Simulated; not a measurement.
YNiC2: band structure with PBE

Crystal: YNiC2.

```
Y Ni C
1.0
     3.61052    0.00000    0.00000
     0.00000    2.24280    2.99123
     0.00000   -2.24280    2.99123
Y Ni C
1 1 2
Direct
  0.00000 0.00314 0.00314
  0.50000 0.61343 0.61343
  0.50000 0.15059 0.45584
  0.50000 0.45584 0.15059
```

The cell is a database's computed one.

```json
{
  "Program": "unnamed code",
  "Task": "band structure",
  "Functional": "PBE",
  "Potentials or basis": "built-in PAW",
  "Cutoff": "420 eV (not typed: the program's choice for these potentials)",
  "k mesh": "5 × 6 × 6",
  "Occupations": "fermi-dirac, width 0.05 eV",
  "Spin": "non-collinear spin, ferromagnetic start, spin-orbit coupling",
  "Starting moments": "[[0.0, 0.0, 0.0], [1.0, 0.0, 0.0], [0.0, 0.0, 0.0], [0.0, 0.0, 0.0]] μB",
  "Path": "[[\"G\", \"X\", \"S\", \"R\", \"A\", \"Z\", \"G\", \"Y\", \"X1\", \"A1\", \"T\", \"Y\"], [\"Z\", \"T\"]]",
  "Points for each segment of the path": "14"
}
```

```
Pressure               : 2.1 GPa
Largest force          : 0.095 eV/Å
Band gap on the k mesh : none (metal or under the smearing width)
Net moment             : 0.00 μB per cell
Absolute moment        : 0.00 μB per cell
```

Forces in eV/Å, atoms in the order of the input:
```
Y    0.000  0.000 -0.008
Ni   0.000  0.000  0.095
C    0.000  0.004 -0.043
C    0.000 -0.004 -0.043
```

Stress tensor (GPa, compression positive):
```
1.04 0.00 0.00
0.00 2.72 0.00
0.00 0.00 2.51
```

Levels at the corners of the path, in eV from the Fermi level:
| point | band 34 | band 35 | band 36 | band 37 | band 38 | band 39 |
| --- | --- | --- | --- | --- | --- | --- |
| Γ | -2.05 | -1.23 | -1.23 | 0.43 | 0.43 | 0.45 |
| X | -2.49 | -1.18 | -1.13 | 0.58 | 0.59 | 1.76 |
| S | -2.06 | -1.57 | -1.57 | 0.18 | 0.18 | 1.27 |
| R | -1.89 | -1.48 | -1.48 | -0.99 | -0.99 | 2.49 |
| A | -1.80 | -1.72 | -1.70 | -0.54 | -0.48 | 1.77 |
| Z | -1.84 | -0.73 | -0.73 | -0.67 | -0.67 | 0.06 |
| Γ | -2.05 | -1.23 | -1.23 | 0.43 | 0.43 | 0.45 |
| Y | -2.26 | -1.17 | -1.17 | 1.36 | 1.36 | 1.71 |
| X1 | -2.49 | -1.18 | -1.13 | 0.58 | 0.59 | 1.76 |
| A1 | -1.80 | -1.72 | -1.70 | -0.54 | -0.48 | 1.77 |
| T | -1.80 | -1.57 | -1.57 | -0.68 | -0.68 | 1.88 |
| Y | -2.26 | -1.17 | -1.17 | 1.36 | 1.36 | 1.71 |
| Z | -1.84 | -0.73 | -0.73 | -0.67 | -0.67 | 0.06 |
| T | -1.80 | -1.57 | -1.57 | -0.68 | -0.68 | 1.88 |

Moments on the atoms (μB; x, y, z):
```
Y   0.00 0.00 0.00
Ni  0.00 0.00 0.00
C   0.00 0.00 0.00
C   0.00 0.00 0.00
```

Run time: 34 s on 2 threads of Intel(R) Xeon(R) 6975P-C (Granite Rapids), on a shared host, peak memory 0.71 GiB.

Caveat: the starting moments weren't kept; the thresholds are loose for stress.
